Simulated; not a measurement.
## InTe: computed DOS

```yaml
crystal:
  lattice:
    - [0.00000, 2.88500, 2.88500]
    - [2.88500, 0.00000, 2.88500]
    - [2.88500, 2.88500, 0.00000]
  atoms:
    - { symbol: In, position: [0.00000, 0.00000, 0.00000] }
    - { symbol: Te, position: [0.50000, 0.50000, 0.50000] }
```

The geometry is COD entry 1537681, unchecked; take it as a test cell.

No spin–orbit coupling, which matters for the heavy atoms here.

All numbers below come from DFT, PBE, all-electron LAPW, scalar-relativistic.

Numerical set-up: a Γ-centred 12×12×12 k mesh, Fermi–Dirac smearing of 0.03 eV, basis error target 1 meV/atom, no spin polarisation.

States per eV and cell, averaged over 0.6 eV, from -5.8 to 2.4 eV, with energies (bin centres) from the Fermi level; empty bins are left out. 

| E (eV) | total |
| --- | --- |
| -5.6 | 0.71 |
| -5.0 | 0.84 |
| -4.4 | 1.12 |
| -3.8 | 1.19 |
| -3.2 | 1.16 |
| -2.6 | 1.14 |
| -2.0 | 1.14 |
| -1.4 | 0.35 |
| -0.8 | 0.43 |
| -0.2 | 0.66 |
| 0.4 | 0.89 |
| 1.0 | 0.59 |
| 1.6 | 0.38 |
| 2.2 | 1.18 |

Run time: the run behind this (2 atoms in its input) took 27 s of wall time on one thread (processor not recorded). The program was a development build.
